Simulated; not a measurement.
## BePd: the effect of functional

Crystal: BePd.

```
CELL_PARAMETERS angstrom
2.81300 0.00000 0.00000
0.00000 2.81300 0.00000
0.00000 0.00000 2.81300
ATOMIC_POSITIONS crystal
Pd 0.50000 0.50000 0.50000
Be 0.00000 0.00000 0.00000
```

Alike in all runs:

| Quantity | Value |
| --- | --- |
| Program | unnamed code |
| Task | band structure |
| Potentials or basis | all-electron LAPW, scalar-relativistic |
| Cutoff | 254 eV (chosen from the basis error) |
| Basis error allowed | 0.001 eV/atom |
| k mesh | 9 × 9 × 9 |
| Occupations | fermi-dirac, width 0.05 eV |
| Spin | no spin polarisation |

```csv
functional,pressure (GPa)
PBEsol,?
LDA,-8.2
r2SCAN,-0.2
```

**Question.** What does the run with functional PBEsol give?

**Answer.** Pressure -3.1 GPa.

Timing: 3 timed runs behind this (inputs of 2 atoms) took 7.5 to 9.8 s of wall time each, on one thread of Arm Neoverse V1. The hosts were shared with other jobs. The program was a development build.
